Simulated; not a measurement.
Start of a relaxation of In2SbAs:

```cif
data_structure
_symmetry_space_group_name_H-M 'Amm2'
_symmetry_Int_Tables_number 38
_cell_length_a 5.9862
_cell_length_b 7.0000
_cell_length_c 5.4301
_cell_angle_alpha 90.000
_cell_angle_beta 90.000
_cell_angle_gamma 90.000
_cell_volume 227.54
loop_
_atom_site_label
_atom_site_type_symbol
_atom_site_symmetry_multiplicity
_atom_site_Wyckoff_symbol
_atom_site_fract_x
_atom_site_fract_y
_atom_site_fract_z
_atom_site_occupancy
In1 In 4 e 0.50000 0.83801 0.52170 1
Sb1 Sb 2 b 0.50000 0.00000 0.05251 1
As1 As 2 a 0.00000 0.00000 0.86944 1
```

All numbers below come from an electronic-structure code, DFT PBE, scalar-relativistic, plane waves, PAW. Cutoff 420 eV, Gaussian smearing, Γ-centred meshes. Cell and atoms relax first on a coarse mesh and then on a finer one. In between, the cell is made exact in the group found at 0.06 Å. In metals the finer mesh still leaves noise of several meV/atom or more. The steps can't lower the symmetry of their start. No spin polarisation.

A guess keeps its type if space group and coordination stay and the shape of the cell changes little (axis ratios within about 15 %, angles within 6°); the volume may change.

Question: Does it keep its structure type, or change into something else?

Answer: It doesn't keep its type. The symmetry stays Amm2 (No. 38). The volume per atom grows by 3.4 %, from 28.4 to 29.4 Å³. The shortest distance goes from 2.27 Å (In–In) to 2.82 Å (Sb–As). Counting neighbours within 15 % of an atom's shortest distance, the start has As 2, In 2, Sb 2 and the end As 6, In 6, Sb 4. In detail, at the end In is surrounded by 2 As at 2.97 Å, 2 Sb at 3.19–3.28 Å, 3 In at 3.41–3.58 Å, 2 In at 3.80 Å and 1 Sb at 3.93 Å; Sb has 2 As at 2.82 Å and 4 In at 3.19–3.28 Å; around As lie 2 Sb at 2.82 Å and 4 In at 2.97 Å.

```
CELL_PARAMETERS angstrom
3.80168 0.00000 0.00000
0.00000 4.95368 3.12216
0.00000 -4.95368 3.12216
ATOMIC_POSITIONS crystal
In 0.50000 0.36426 0.72536
In 0.50000 0.72536 0.36426
Sb 0.50000 0.10455 0.10455
As 0.00000 0.77118 0.77118
```

The zero of energy is the elements' standard structures at the same level; no fitted shifts are applied.

Question: At what energy does it end?

Answer: +0.11 eV/atom. It can't be a ground state, since the elements alone are lower.

The last run used a 12×10×10 mesh (in the run's order of axes) for its 4-atom cell and Gaussian smearing of 0.10 eV. These runs have no spin–orbit coupling, which can matter for Sb. The reference form of As is held partly by dispersion forces, which this level lacks. A structure relaxed within its symmetry needn't be a true minimum. Another cell of In2SbAs relaxed alike, in R3m (a Materials Project cell), lies 271 meV/atom lower, so this cell isn't the stable form at this level.

Wall time of the runs with 4 atoms in the input, where recorded: PBE single point, 7.8 s; PBE cell relaxation (3 runs), 2.8 to 10 min each. They ran on one thread of Intel Xeon at 2.7 GHz. Launch command: `dft run input.yaml --threads 1 --pin off --max-ram 2560MiB --backend cpu --events-out ev --progress --plain --runs-dir out`. The times give a sense of scale, and aren't a controlled comparison. The hosts were shared with other jobs. The program was a development build.
